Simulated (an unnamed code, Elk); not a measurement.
**ZnSe: computed DOS**

```xyz
4
Lattice="3.9800 0.0000 0.0000 -1.9900 3.4468 0.0000 0.0000 0.0000 6.5300" Properties=species:S:1:pos:R:3 pbc="T T T"
Zn    0.0000    2.2979    0.0000
Zn    1.9900    1.1489    3.2650
Se    0.0000    2.2979    2.5141
Se    1.9900    1.1489    5.7791
```

The cell is COD entry 9008879, as deposited and not checked against the literature; nothing was relaxed.

The calculation used DFT, PBE, all-electron APW+lo, Dirac cores, scalar-relativistic bands (Elk 11.2.3 with local patches).

Settings: a Γ-centred 8×8×5 k mesh, Fermi–Dirac smearing of 0.0272 eV, R·Kmax = 8 on the mean sphere radius, lmax = 10, no spin polarisation; the unnamed code's LAPW agrees with Elk's plain run of this crystal within 0.15 eV in the gap (where the two part, Elk's levels and gaps are left out).

(1) Which of the resolved shells contributes most in the top eV of the valence band?

(2) Where is the centre of the filled Zn d states between -14 eV and the top of the filled states?

(3) Tabulate the density of states.

Answers

(1) Se p, with 45 % of all states there; Zn d follows with 9 %.

(2) -6.16 eV from the valence-band top.

(3) States per eV and cell, averaged over 0.4 eV, from -6.8 to 5.8 eV, with energies (bin centres) from the valence-band top; empty bins are left out. The partial columns, the largest 5 alone, are parts inside the muffin-tin spheres by angular momentum, or the part between the spheres (interstitial), summed over atoms of an element.
```csv
E (eV),total,Zn d,interstitial,Se p,Zn s,Zn p
-6.7,15.95,13.90,1.38,0.55,0.08,0.02
-6.3,27.67,25.17,1.81,0.48,0.10,0.02
-5.9,8.26,7.74,0.40,0.03,0.02,0.01
-5.5,0.00,0.00,0.00,0.00,0.00,0.00
-5.1,1.49,0.17,0.69,0.34,0.26,0.02
-4.7,3.18,0.38,1.45,0.72,0.54,0.04
-4.3,2.16,0.30,0.95,0.49,0.32,0.03
-4.0,1.28,0.19,0.55,0.29,0.17,0.03
-3.6,1.04,0.12,0.48,0.27,0.09,0.04
-3.2,1.66,0.13,0.82,0.50,0.08,0.09
-2.8,2.16,0.17,1.07,0.69,0.08,0.12
-2.4,2.92,0.21,1.42,1.01,0.06,0.18
-2.0,3.03,0.21,1.42,1.13,0.05,0.19
-1.6,3.64,0.26,1.64,1.45,0.04,0.22
-1.3,4.30,0.33,1.86,1.81,0.03,0.25
-0.9,2.69,0.22,1.11,1.19,0.01,0.14
-0.5,1.22,0.11,0.47,0.57,0.00,0.05
-0.1,0.34,0.03,0.13,0.17,0.00,0.01
0.3,0.00,0.00,0.00,0.00,0.00,0.00
1.8,0.01,0.00,0.00,0.00,0.00,0.00
2.2,0.05,0.00,0.02,0.01,0.01,0.00
2.6,0.20,0.00,0.10,0.02,0.04,0.01
3.0,1.06,0.02,0.59,0.10,0.18,0.05
3.4,2.72,0.05,1.52,0.27,0.45,0.13
3.8,3.21,0.06,1.79,0.36,0.53,0.15
4.1,2.20,0.05,1.25,0.28,0.34,0.10
4.5,0.85,0.02,0.51,0.11,0.10,0.04
4.9,2.07,0.06,1.32,0.23,0.15,0.16
5.3,3.50,0.09,2.22,0.40,0.24,0.30
5.7,2.57,0.06,1.61,0.33,0.14,0.24
```

Wall-clock with 4 atoms in the input: unnamed code, 2.4 min, on one thread (processor not recorded). The unnamed code was a development build.
